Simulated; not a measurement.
**Choice of functional: TaC**

```
CELL_PARAMETERS angstrom
0.00000 2.22700 2.22700
2.22700 0.00000 2.22700
2.22700 2.22700 0.00000
ATOMIC_POSITIONS crystal
Ta 0.00000 0.00000 0.00000
C 0.50000 0.50000 0.50000
```

Atom numbers follow the list: Ta1, C2.

The cell is COD entry 9008731, as deposited and not checked against the literature; nothing was relaxed.

Spin polarisation is left out, and whether a magnetic state lies lower isn't shown here.

Spin–orbit coupling is left out, though it moves levels of the heavy atoms by tenths of an eV or more.

One fixed cell is solved with several functionals by all-electron LAPW, scalar-relativistically. A positive pressure means that the functional wants a larger cell.

Sampling and basis: a Γ-centred 13×13×13 k mesh, Fermi–Dirac smearing of 0.08 eV, basis error target 0.25 meV/atom, no spin polarisation.

Problem. Order the settings by the pressure that they give at this fixed cell, lowest first.
A. r²SCAN
B. PBEsol
C. PBE
D. LDA

Solution. D (-9.38 GPa), B (-3.38 GPa), A (1.77 GPa), C (4.78 GPa).

```csv
setting,P (GPa),"lowest level at Γ above −25 eV, from the valence-band top or, without a gap, the Fermi level (eV)"
PBE,4.78,-20.56
LDA,-9.38,-20.52
PBEsol,-3.38,-20.49
r²SCAN,1.77,-21.12
```

Run times: 4 timed runs behind this (inputs of 2 atoms) needed 32 to 42 s of wall time each, on one thread of AMD EPYC 7R43 (Zen 3) or Arm Neoverse V2. Launch command: `dft run input.yaml --threads 1 --pin off --max-ram 2048MiB --backend cpu --events-out ev --progress --plain --runs-dir out`. The hosts were shared, and the program was a development build.
